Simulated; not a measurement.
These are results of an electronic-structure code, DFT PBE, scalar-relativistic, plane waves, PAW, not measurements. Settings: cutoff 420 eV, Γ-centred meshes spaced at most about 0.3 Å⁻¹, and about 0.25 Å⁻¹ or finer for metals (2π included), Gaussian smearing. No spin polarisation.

These are static total energies at zero pressure.

Task: Order these relaxed structures of SiRu2 by energy, lowest first, with the energy over the lowest of them.
A.

Space group P-6m2 (No. 187). a = 2.829 Å, b = 2.829 Å, c = 6.107 Å, α = 90.00°, β = 90.00°, γ = 120.00°
```tsv
atom	site	symmetry	x	y	z
Si	1f	-6m2	0.6667	0.3333	0.5000
Ru	2h	3m.	0.3333	0.6667	0.2093
```

B.

Space group Pnma (No. 62). a = 5.304 Å, b = 4.030 Å, c = 7.442 Å, α = 90.00°, β = 90.00°, γ = 90.00°
```tsv
atom	site	symmetry	x	y	z
Si	4c	.m.	0.2992	0.2500	0.9018
Ru	4c	.m.	0.5140	0.7500	0.7879
Ru	4c	.m.	0.8334	0.2500	0.9348
```

C.

Space group F-43m (No. 216). a = 5.740 Å, b = 5.740 Å, c = 5.740 Å, α = 90.00°, β = 90.00°, γ = 90.00°
```json
{"atom": "Si", "site": "4a", "symmetry": "-43m", "x": "0.0000", "y": "0.0000", "z": "0.0000"}
{"atom": "Ru", "site": "4c", "symmetry": "-43m", "x": "0.2500", "y": "0.2500", "z": "0.2500"}
{"atom": "Ru", "site": "4b", "symmetry": "-43m", "x": "0.5000", "y": "0.0000", "z": "0.0000"}
```

Result: B (0 meV/atom), A (366 meV/atom), C (405 meV/atom). Counting Si atoms around Ru (those within 1.25 times the shortest such distance or 1.15 times the sum of covalent radii; a plus sign parts nearer from farther groups; a slash parts the counts of unlike sites): B has Ru 3+2/4+1; A has Ru 3; C has Ru 4/6. Origin: A and C, invented; B, reached from a Materials Project cell. Shaken at random and relaxed again, C came back.

Cells without such a test can be saddle points. Some candidate types were left out of the draw beforehand, so a known form may be missing.
